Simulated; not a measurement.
Input, command and steps of a relaxation.

```yaml
crystal:
  lattice:
    - [4.1550019257, 0.0, 0.0]
    - [-2.0775009629, 3.5983372205, 0.0]
    - [0.0, 0.0, 6.711]
  atoms:
    - { symbol: Mn, position: [0.0, 0.0, 0.0], spin: 4.7 }
    - { symbol: Mn, position: [0.0, 0.0, 0.5], spin: 4.7 }
    - { symbol: Te, position: [0.3333333333, 0.6666666667, 0.25] }
    - { symbol: Te, position: [0.6666666667, 0.3333333333, 0.75] }
basis:
  ecutwfc: 420
kpoints:
  mp_grid: { grid: [12, 12, 6] }
hamiltonian:
  xc: pbe
scf:
  occupations: { method: gaussian, width: 0.1 }
output:
  forces: true
  stress: true
  eigenvalues: true
  populations: true
  write_density: true
  write_potential: true
  elf: true
  volumetric_format: npy
magnetization:
  spin_polarized: true
relax:
  adjacent_minimum: "off"
  f_tol: 0.005
  max_steps: 80
  cell: { stress_tol: 0.05 }
```

```bash
dft run input.yaml --threads 1 --pin off --max-ram 2560MiB --backend cpu --events-out ev --progress --plain --runs-dir out
```

Computed with DFT PBE, scalar-relativistic, plane waves, PAW.

Of 6 frames 6 are shown, positions in Å and forces in eV/Å; the SCF threshold varies from step to step. Steps run on the plane waves of an earlier cell, with a Pulay correction in the pressure. The basis is chosen afresh for the last frame, the zero of the energies, and at times for earlier ones too; energy and pressure step there, also at an unchanged geometry.

```xyz
4
Lattice="4.1550 0.0000 0.0000 -2.0775 3.5983 0.0000 0.0000 0.0000 6.7110" Properties=species:S:1:pos:R:3:forces:R:3 pbc="T T T" step=1 free_energy_over_end_meV_per_atom=35.61 pressure_GPa=-2.23
Mn    0.0000    0.0000    0.0000    0.0000    0.0000    0.0000
Mn    0.0000    0.0000    3.3555    0.0000    0.0000    0.0000
Te    0.0000    2.3989    1.6778    0.0000    0.0000    0.0000
Te    2.0775    1.1994    5.0332    0.0000    0.0000    0.0000
4
Lattice="4.1190 0.0000 0.0000 -2.0595 3.5671 0.0000 0.0000 0.0000 6.4157" Properties=species:S:1:pos:R:3:forces:R:3 pbc="T T T" step=2 free_energy_over_end_meV_per_atom=14.50 pressure_GPa=-0.42
Mn    0.0000    0.0000    0.0000    0.0000    0.0000    0.0000
Mn    0.0000    0.0000    3.2078    0.0000    0.0000    0.0000
Te    0.0000    2.3781    1.6039    0.0000    0.0000    0.0000
Te    2.0595    1.1890    4.8117    0.0000    0.0000    0.0000
4
Lattice="4.1631 0.0000 0.0000 -2.0816 3.6054 0.0000 0.0000 0.0000 6.0884" Properties=species:S:1:pos:R:3:forces:R:3 pbc="T T T" step=3 free_energy_over_end_meV_per_atom=2.55 pressure_GPa=0.52
Mn    0.0000    0.0000    0.0000    0.0000    0.0000    0.0000
Mn    0.0000    0.0000    3.0442    0.0000    0.0000    0.0000
Te    0.0000    2.4036    1.5221    0.0000    0.0000    0.0000
Te    2.0816    1.2018    4.5663    0.0000    0.0000    0.0000
4
Lattice="4.2377 0.0000 0.0000 -2.1189 3.6700 0.0000 0.0000 0.0000 5.8476" Properties=species:S:1:pos:R:3:forces:R:3 pbc="T T T" step=4 free_energy_over_end_meV_per_atom=0.26 pressure_GPa=0.42
Mn    0.0000    0.0000    0.0000    0.0000    0.0000    0.0000
Mn    0.0000    0.0000    2.9238    0.0000    0.0000    0.0000
Te    0.0000    2.4467    1.4619    0.0000    0.0000    0.0000
Te    2.1189    1.2233    4.3857    0.0000    0.0000    0.0000
4
Lattice="4.2297 0.0000 0.0000 -2.1149 3.6630 0.0000 0.0000 0.0000 5.9329" Properties=species:S:1:pos:R:3:forces:R:3 pbc="T T T" step=5 free_energy_over_end_meV_per_atom=-0.43 pressure_GPa=-0.01
Mn    0.0000    0.0000    0.0000    0.0000    0.0000    0.0000
Mn    0.0000    0.0000    2.9665    0.0000    0.0000    0.0000
Te    0.0000    2.4420    1.4832    0.0000    0.0000    0.0000
Te    2.1149    1.2210    4.4497    0.0000    0.0000    0.0000
4
Lattice="4.2297 0.0000 0.0000 -2.1149 3.6630 0.0000 0.0000 0.0000 5.9329" Properties=species:S:1:pos:R:3:forces:R:3 pbc="T T T" step=6 free_energy_over_end_meV_per_atom=0.00 pressure_GPa=-0.02
Mn    0.0000    0.0000    0.0000    0.0000    0.0000    0.0000
Mn    0.0000    0.0000    2.9665    0.0000    0.0000    0.0000
Te    0.0000    2.4420    1.4832    0.0000    0.0000    0.0000
Te    2.1149    1.2210    4.4497    0.0000    0.0000    0.0000
```

Spin-orbit coupling is left out, which matters for the bands of heavy elements. Moments started parallel, and an antiferromagnetic order may lie lower.

Run time: the PBE cell relaxation behind this (4 atoms in its input) took 5.4 min of wall time on one thread (processor not recorded). The program was a development build.
